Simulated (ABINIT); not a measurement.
Crystal: AgI.

```
I Ag
1.0
     0.00000    3.23650    3.23650
     3.23650    0.00000    3.23650
     3.23650    3.23650    0.00000
I Ag
1 1
Direct
  0.75000 0.75000 0.75000
  0.00000 0.00000 0.00000
```

Measurements of this composition are mostly on another form, of space group No. 229.

Base run:

- Program: ABINIT 10.8.3 (patched build)
- Functional: LDA
- Potentials or basis: JTH PAW LDA v2.0
- Cutoff: 463 eV
- k mesh: 7 × 7 × 7
- Occupations: fermi-dirac, width 0.05 eV
- Spin: no spin polarisation

Its results: band gap on the k mesh 1.06 eV, direct; pressure -1.8 GPa.

**Question.** The run is repeated on the same cell with these changes: functional from LDA to PBE; potentials or basis from JTH PAW LDA v2.0 to JTH PAW PBE v2.0. What comes out?

**Answer.** Band gap on the k mesh 1.35 eV, direct; pressure 2.5 GPa.

Caveats: spin-orbit coupling is left out, which moves the levels of the heavy elements.

Wall-clock times with 2 atoms in the input: LDA band structure, 14 s; PBE band structure, 15 s. They ran on 4 MPI ranks of Arm Neoverse V1. The times give a sense of scale, and aren't a controlled comparison. The hosts were shared with other jobs, which can slow a run.
